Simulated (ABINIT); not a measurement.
**AlP: single point with PBE**

**Experimental background.**

A printed reference work, data compilation reports, for a bulk crystal of AlP at 4.2 K: band gap 2.505 eV (indirect).

AlP:

```
CELL_PARAMETERS angstrom
0.00000 2.72550 2.72550
2.72550 0.00000 2.72550
2.72550 2.72550 0.00000
ATOMIC_POSITIONS crystal
P 0.75000 0.75000 0.75000
Al 0.00000 0.00000 0.00000
```

```json
{
 "Program": "ABINIT 10.8.3 (patched build)",
 "Task": "single point",
 "Functional": "PBE",
 "Potentials or basis": "PseudoDojo NC SR PBE v0.4.1 standard",
 "Cutoff": "435 eV",
 "k mesh": "6 × 6 × 6",
 "Occupations": "fermi-dirac, width 0.05 eV",
 "Spin": "no spin polarisation"
}
```

```
Pressure                                              : 2.6 GPa
Band gap on the k mesh                                : 1.56 eV, indirect (least direct gap 3.32 eV)
Valence electrons inside the program's atomic spheres : P 2.85; Al 0.92
```

Levels at points of the mesh, in eV from the valence-band top:
```
           k point  band 2  band 3  band 4  band 5  band 6  band 7
(0.00, 0.00, 0.00)    0.00    0.00    0.00    3.32    4.57    4.57
(0.50, 0.00, 0.00)   -5.55   -0.77   -0.77    2.83    4.82    4.82
(0.50, 0.50, 0.00)   -5.33   -2.12   -2.12    1.56    2.47   11.10
```

Wall time 2.6 s on 4 MPI ranks on Arm Neoverse V1, on a shared host, peak memory 0.24 GiB a rank.

Measured gap of AlP: 2.505 eV (indirect; 4.2 K; a printed reference work, data compilation). This calculation gives 1.56 eV (-0.94 eV). The value is that of PBE on a finite k mesh, which can miss the band edges, without temperature or zero-point motion. Semilocal functionals fall short of measured gaps as a rule.
